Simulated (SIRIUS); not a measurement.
The system is CaCl2.

```xyz
6
Lattice="6.4052 0.0000 0.0000 0.0000 6.4052 0.0000 0.0000 0.0000 4.1843" Properties=species:S:1:pos:R:3 pbc="T T T"
Ca    0.0000    0.0000    0.0000
Ca    3.2026    3.2026    2.0922
Cl    1.2605    5.1447    2.0922
Cl    1.9421    1.9421    0.0000
Cl    5.1447    1.2605    2.0922
Cl    4.4631    4.4631    0.0000
```

The cell comes from a database or a generator and needn't be the stable form of this composition.

Base run:

* Program: SIRIUS 7.12.0
* Functional: LDA
* Potentials or basis: all-electron FP-LAPW
* Cutoff: 158 eV
* Basis: apw+lo standard
* k mesh: 4 × 4 × 7
* Occupations: fermi-dirac, width 0.05 eV
* Spin: no spin polarisation

Its results: band gap on the k mesh 5.05 eV, direct; largest force 0.082 eV/Å.

Question: The run is repeated on the same cell with these changes: functional from LDA to PBE. What comes out?

Answer: Band gap on the k mesh 5.34 eV, direct; largest force 0.013 eV/Å.

Wall-clock times with 6 atoms in the input: LDA band structure, 8.6 min; PBE band structure, 11 min. They ran on one thread of Arm Neoverse V1. The times give a sense of scale, and aren't a controlled comparison. The hosts were shared with other jobs.
